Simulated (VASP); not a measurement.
Crystal: MnPt.

```
CELL_PARAMETERS angstrom
2.83000 0.00000 0.00000
0.00000 2.83000 0.00000
0.00000 0.00000 3.66000
ATOMIC_POSITIONS crystal
Pt 0.50000 0.50000 0.50000
Mn 0.00000 0.00000 0.00000
```

```yaml
Program: VASP 6.6.1
Task: relaxation of cell and atoms
Functional: PBE
Potentials_or_basis: VASP PAW PBE potentials, release 64 (Pt, Mn_pv)
Cutoff: 600 eV
k_mesh: 9 × 9 × 7
Occupations: fermi-dirac, width 0.05 eV
Spin: collinear spin, ferromagnetic start
Starting_moments: "[0.0, 4.0] μB"
```

At the start: pressure 4.4 GPa; volume 14.66 Å³/atom.

How do energy, volume and symmetry change on relaxing?

Over 14 steps the energy falls by 26.0 meV/atom and the volume is 15.14 Å³/atom (+3.3 %); space group P4/mmm (No. 123, to 0.05 Å); moment 4.44 μB per cell.

The path:
```tsv
step	energy change (eV)	largest force (eV/Å)	pressure (GPa)	volume (Å³)
1	0.0000	0.0000	4.35	29.31
2	-0.0124	0.0000	-4.17	31.03
3	-0.0183	0.0000	-1.24	30.40
4	-0.0348	0.0000	-1.40	30.50
5	-0.0491	0.0000	-1.73	30.60
6	-0.0500	0.0000	-1.77	30.63
7	-0.0501	0.0000	-1.81	30.62
8	-0.0450	0.0000	3.66	29.67
9	-0.0521	0.0000	-0.02	30.29
10	-0.0521	0.0000	0.09	30.28
11	-0.0520	0.0000	-0.22	30.33
12	-0.0521	0.0000	-0.07	30.29
13	-0.0521	0.0000	-0.05	30.29
14	-0.0521	0.0000	-0.03	30.29
```

Final structure:
```xyz
2
Lattice="2.9568 0.0000 0.0000 0.0000 2.9568 0.0000 0.0000 0.0000 3.4643" Properties=species:S:1:pos:R:3 pbc="T T T"
Pt    1.4784    1.4784    1.7322
Mn    0.0000    0.0000    0.0000
```

Timing: the PBE cell relaxation behind this (2 atoms in its input) took 7.8 min (wall time) on one MPI rank of AMD EPYC 7R43 (Zen 3). Command: `mpirun -np 1 vasp_std > vasp.out`. The host was shared with other jobs.
